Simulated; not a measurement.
## CuCl2: the effect of functional

Crystal: CuCl2.

```
Cu Cl
1.0
    -2.28453    2.28453    6.95018
     2.28453   -2.28453    6.95018
     2.28453    2.28453   -6.95018
Cu Cl
1 2
Direct
  0.00000 0.00000 0.00000
  0.00000 0.50000 0.50000
  0.50000 0.00000 0.50000
```

Measurements of this composition are mostly on another form, of space group No. 12.

The cell isn't the ideal one: volume scaled by 1.04.

Alike in all runs:

* Program: an electronic-structure code
* Task: single point
* Potentials or basis: built-in PAW
* k mesh: 8 × 8 × 8
* Occupations: fermi-dirac, width 0.05 eV
* Spin: no spin polarisation

| functional | cutoff | pressure (GPa) |
| --- | --- | --- |
| LDA | 420 eV (not typed: the program's choice for these potentials) | ? |
| PBEsol | 420 eV (not typed: the program's choice for these potentials) | -1.6 |
| r2SCAN | 500 eV (not typed: the program's choice for these potentials) | -1.1 |

Question: What does the run with functional LDA give?

Answer: Pressure -2.6 GPa.

Caveats: an odd number of electrons without spin polarisation forces a metal; a magnetic or distorted state may lie lower; the run has no spin polarisation; the PAW data sets come from PBE, with cores solved anew for the run's functional, which leaves a small shift of forces and pressure.

Runs at the PBE level aren't shown here.

Wall-clock times with 3 atoms in the input: LDA single point, 7.9 s; PBEsol single point, 8 s; r2SCAN single point, 30 s. They ran on one thread of Intel Xeon at 2.3 GHz. The times give a sense of scale, and aren't a controlled comparison. The hosts were shared, so the times are rough. The program was a development build.
